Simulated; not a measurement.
GaP with nitrogen replacing P: Gradients around a point defect

Defect: nitrogen replacing P, neutral cell, 54 atoms; a supercell of GaP (zinc blende type, F-43m) built from a COD entry, with the ions relaxed around the defect (PBE).

Space group F-43m (No. 216); a = 16.3515 Å.

```
site  Wyckoff  site symmetry       x       y       z
 Ga1      16e            .3m  0.4264  0.0736  0.4264
 Ga3      24g           2.mm  0.7500  0.0835  0.7500
 Ga5      48h            ..m  0.7496  0.9164  0.5836
Ga14       4d           -43m  0.7500  0.7500  0.7500
Ga18      16e            .3m  0.0830  0.5830  0.9170
   N       4a           -43m  0.5000  0.0000  0.5000
 P29      48h            ..m  0.6642  0.0002  0.6642
 P32      16e            .3m  0.8333  0.8333  0.6667
 P36      16e            .3m  0.1664  0.6664  0.8336
 P42      24f           2.mm  0.0000  0.6670  0.0000
```

One atom of each set is listed; the run and its k-mesh use a cell of 54 atoms with edges of 11.56, 11.56, 11.56 Å.

Method: Kohn–Sham DFT, PBE, plane waves and PAW (field gradients read without the response of the frozen cores, which leaves them typically 4 to 6 % off), scalar-relativistic, 420 eV cutoff, Γ-centred 3×3×3 k-points, Fermi–Dirac smearing 0.01 eV.

C_Q = eQV_zz/h, which is 24.18 MHz for Q = 1 b and V_zz = 10²¹ V/m²; η = (V_xx − V_yy)/V_zz.

Moments used: Q(14N) = 20.44 mb; Q(69Ga) = 171.0 mb. A dash for C_Q marks nuclei without such a moment.

(1) List the sites by distance from the defect with their parameters.

Answers

(1) The run is not spin-polarised.

```csv
site,atoms alike,distance (Å),V_zz (10²¹ V/m²),η,C_Q (MHz)
N,1,0.00,0.00,–,0
Ga1,4,2.08,0.25,0.00,1.02
P29,12,3.80,1.61,0.12,–
Ga5,12,4.52,-0.34,0.96,-1.43
P42,6,5.44,-0.034,0.75,–
Ga3,6,5.94,-1.60,0.37,-6.61
P32,4,6.68,-0.097,0.00,–
P36,4,6.68,-0.25,0.00,–
Ga14,1,7.08,0.00,–,0
Ga18,4,7.08,0.30,0.00,1.24
```

In the pure host every site is cubic and has no gradient, so all of these come from the defect and its images; values under about 0.05 can also be noise of the relaxation.

The impurity has 4 Ga at 2.08 Å.

The defect repeats with the cell of 54 atoms, so it feels its images. Ga3, P32, P36, Ga14 and Ga18 lie about as near to a second image as to the first, so V_zz and η there (zeros too) aren't those beside a lone defect. The relaxation keeps the site symmetry -43m of the start, so the impurity can't leave its site; a start off the site could end lower. With a gap of 0.6 eV on this mesh, small gradients can still move by 0.1 × 10²¹ V/m² or more as the k-mesh gets denser. Where η is near 1 the sign of V_zz means little.

The run behind this (54 atoms in its input) took 72 s on 4 threads of AMD EPYC 9R45 (Zen 5), with a peak memory of 6.4 GiB. Launch command: `dft run input.yaml --threads 4 --pin off --max-ram 8192MiB --backend cpu --events-out ev --progress --plain --runs-dir out`. The machine was shared, and the program was a development build.
